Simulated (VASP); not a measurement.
From an unnamed-code input to VASP: Ba$_{2}$ZnN$_{2}$ (strained measured structure)

Unnamed-code input

```yaml
crystal:
  lattice:
    - [-2.1049739885, 2.1049739885, 6.4532122686]
    - [2.1049739885, -2.1049739885, 6.4532122686]
    - [2.1049739885, 2.1049739885, -6.4532122686]
  atoms:
    - { symbol: Ba, position: [0.3441522836, 0.3441522836, 0.0] }
    - { symbol: Ba, position: [0.6558477164, 0.6558477164, 0.0] }
    - { symbol: Zn, position: [0.0, 0.0, 0.0] }
    - { symbol: "N", position: [0.1410961258, 0.1410961258, 0.0] }
    - { symbol: "N", position: [0.8589038742, 0.8589038742, 0.0] }
kpoints:
  mp_grid: { grid: [8, 8, 8] }
  band_path:
    path:
      - [0.0, 0.0, 0.0]
      - [0.0, 0.0, 0.5]
      - [0.25, 0.25, 0.25]
      - [0.0, 0.5, 0.0]
      - [0.5, 0.5, -0.5]
      - [0.2761534971, 0.7238465029, -0.2761534971]
      - [-0.2761534971, 0.2761534971, 0.2761534971]
      - [-0.0523069943, 0.0523069943, 0.5]
      - [0.5, 0.5, -0.0523069943]
    npoints: 1
hamiltonian:
  xc: pbe
scf:
  occupations: { method: fermi_dirac, width: 0.02 }
  n_extra_bands: 5
output:
  forces: true
  stress: true
  eigenvalues: true
```

Question: Write VASP inputs for this cell and level of theory.

Answer: 

INCAR

```
LELF = .TRUE.
LWAVE = .FALSE.
LCHARG = .TRUE.
ISIF = 2
IBRION = -1
LREAL = .FALSE.
PREC = Accurate
EDIFF = 1E-7
SIGMA = 0.02
GGA = PE
LASPH = .TRUE.
NBANDS = 29
ENCUT = 520
NSW = 0
ISMEAR = -1
NELM = 120
```

KPOINTS

```
KPOINTS created by Atomic Simulation Environment
0
Gamma
8 8 8
0 0 0
```

KPOINTS_OPT

```
special points
9
Reciprocal
0.0000000000 0.0000000000 0.0000000000 1
0.0000000000 0.0000000000 0.5000000000 1
0.2500000000 0.2500000000 0.2500000000 1
0.0000000000 0.5000000000 0.0000000000 1
0.5000000000 0.5000000000 -0.5000000000 1
0.2761534971 0.7238465029 -0.2761534971 1
-0.2761534971 0.2761534971 0.2761534971 1
-0.0523069943 0.0523069943 0.5000000000 1
0.5000000000 0.5000000000 -0.0523069943 1
```

POSCAR

```
Ba Zn N
 1.0000000000000000
    -2.1049739884999998    2.1049739884999998    6.4532122685999997
     2.1049739884999998   -2.1049739884999998    6.4532122685999997
     2.1049739884999998    2.1049739884999998   -6.4532122685999997
 Ba  Zn  N
   2   1   2
Cartesian
  0.0000000000000000 -0.0000000000000000  4.4417754779408662
  0.0000000000000001 -0.0000000000000001  8.4646490592591341
 -0.0000000000000000  0.0000000000000000 -0.0000000000000000
  0.0000000000000000 -0.0000000000000000  1.8210464996061912
  0.0000000000000001 -0.0000000000000001 11.0853780375938076
```

VASP ran with the recommended PBE PAW datasets (42 valence electrons in the cell). Other inputs would serve too.

```tsv
	unnamed code	VASP
gap between bands v and c	0.55 eV	0.48 eV
least direct gap	0.62 eV	0.62 eV
pressure	0.3 GPa	1.4 GPa
largest force	0.33 eV/Å	0.34 eV/Å
```

Datasets and cutoffs are each program's own. VASP's cell holds 42 valence electrons and the unnamed code's 42. The unnamed code's stress includes a Pulay correction; VASP's doesn't.

The PBE single point behind this (5 atoms in its input) needed 8.4 min (wall time) on one MPI rank of Intel Xeon Platinum 8488C. The command was `mpirun -np 1 vasp_std`. The host was shared, so the time is rough.
